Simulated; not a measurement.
Relaxation of AlRh

Computed with an electronic-structure code, DFT PBEsol, scalar-relativistic, plane waves, PAW. (420 eV cutoff, 14×14×14 k-mesh, Gaussian smearing of 0.10 eV, no spin polarisation)

What was changed: uniaxial strain along c, with a, b and atoms relaxed: +1.5 %.

Command:

```bash
dft run input.yaml --threads 1 --pin off --max-ram 1331MiB --backend cpu --events-out ev --progress --plain --runs-dir out
```

Input:

```yaml
crystal:
  lattice:
    - [2.9605620253, 0.0, 0.0]
    - [0.0, 2.9605620253, 0.0]
    - [0.0, 0.0, 3.0162815114]
  atoms:
    - { symbol: Al, position: [0.0, 0.0, 0.0] }
    - { symbol: Rh, position: [0.5, 0.5, 0.5] }
basis:
  ecutwfc: 420
kpoints:
  mp_grid: { grid: [14, 14, 14] }
hamiltonian:
  xc: pbesol
scf:
  occupations: { method: gaussian, width: 0.1 }
output:
  forces: true
  stress: true
  eigenvalues: true
relax:
  adjacent_minimum: "off"
  f_tol: 0.008
  max_steps: 40
  cell: { stress_tol: 0.015, fix: [c, angles] }
```

F is the free energy. Steps run on the plane waves of an earlier cell, but the last one, and at times one on the way, on a freshly chosen basis, so a repeated geometry can differ a little in energy. The held parts of the cell keep their stress, so P needn't end at zero.

Steps:

| step | F − F(1) (eV) | largest force component (eV/Å) | V (Å³/atom) | P (GPa) |
| --- | --- | --- | --- | --- |
| 1 | 0.0000 | 0.000 | 13.219 | -1.48 |
| 2 | -0.0001 | 0.000 | 13.195 | -1.09 |
| 3 | -0.0001 | 0.000 | 13.198 | -1.15 |
| 4 | 0.0000 | 0.000 | 13.198 | -1.15 |

Relaxed structure:

```yaml
crystal:
  lattice:
    - [2.95826, 0.00000, 0.00000]
    - [0.00000, 2.95826, 0.00000]
    - [0.00000, 0.00000, 3.01628]
  atoms:
    - { symbol: Al, position: [0.00000, 0.00000, 0.00000] }
    - { symbol: Rh, position: [0.50000, 0.50000, 0.50000] }
```

Symmetry: P4/mmm, No. 123, tetragonal system. The conventional cell has a = 2.958 Å, b = 2.958 Å, c = 3.016 Å, α = 90.00°, β = 90.00°, γ = 90.00°. Around Al (site symmetry 4/mmm) lie 8 Rh at 2.58 Å and 6 Al at 2.96 to 3.02 Å. Around Rh (site symmetry 4/mmm) lie 8 Al at 2.58 Å and 6 Rh at 2.96 to 3.02 Å.

The run converged. The run took about 22 core-seconds.